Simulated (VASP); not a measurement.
The system is NbRh.

```xyz
2
Lattice="2.8420 0.0000 0.0000 0.0000 2.8420 0.0000 0.0000 0.0000 3.8090" Properties=species:S:1:pos:R:3 pbc="T T T"
Rh    1.4210    1.4210    1.9045
Nb    0.0000    0.0000    0.0000
```

* Program: VASP 6.6.1
* Task: relaxation of cell and atoms
* Functional: optPBE-vdW
* Potentials or basis: VASP PAW PBE potentials, release 64 (Rh_pv, Nb_sv)
* Cutoff: 600 eV
* k mesh: 9 × 9 × 7
* Occupations: fermi-dirac, width 0.05 eV
* Spin: no spin polarisation

At the start: pressure 8.8 GPa; volume 15.38 Å³/atom.

**Question.** How do energy, volume and symmetry change on relaxing?

**Answer.** Over 11 steps the energy falls by 16.5 meV/atom and the volume is 15.94 Å³/atom (+3.6 %); space group P4/mmm (No. 123, to 0.05 Å).

Step by step:
```csv
step,energy change (eV),largest force (eV/Å),pressure (GPa),volume (Å³)
1,0.0000,0.0000,8.78,30.77
2,0.1090,0.0000,-15.14,34.67
3,-0.0318,0.0000,-0.45,31.97
4,-0.0318,0.0000,-0.21,31.93
5,-0.0318,0.0000,-0.06,31.91
6,-0.0330,0.0000,0.12,31.87
7,-0.0331,0.0000,0.13,31.87
8,-0.0331,0.0000,0.05,31.86
9,-0.0331,0.0000,0.16,31.86
10,-0.0330,0.0000,-0.26,31.93
11,-0.0331,0.0000,0.00,31.88
```

Final structure:
```cif
data_structure
_symmetry_space_group_name_H-M 'P 1'
_symmetry_Int_Tables_number 1
_cell_length_a 2.8611
_cell_length_b 2.8611
_cell_length_c 3.8948
_cell_angle_alpha 90.000
_cell_angle_beta 90.000
_cell_angle_gamma 90.000
_cell_volume 31.88
loop_
_atom_site_label
_atom_site_type_symbol
_atom_site_fract_x
_atom_site_fract_y
_atom_site_fract_z
_atom_site_occupancy
Rh1 Rh 0.50000 0.50000 0.50000 1
Nb1 Nb 0.00000 0.00000 0.00000 1
```

Caveat: the PAW data sets were made with another functional, which shifts forces and pressure a little.

Time and hardware: the optPBE-vdW cell relaxation behind this (2 atoms in its input) took 4.5 min (wall time) on one MPI rank of Intel Xeon 6975P-C (Granite Rapids). Launch command: `mpirun -np 1 vasp_std > vasp.out`. The host was shared with other jobs, which can slow a run.
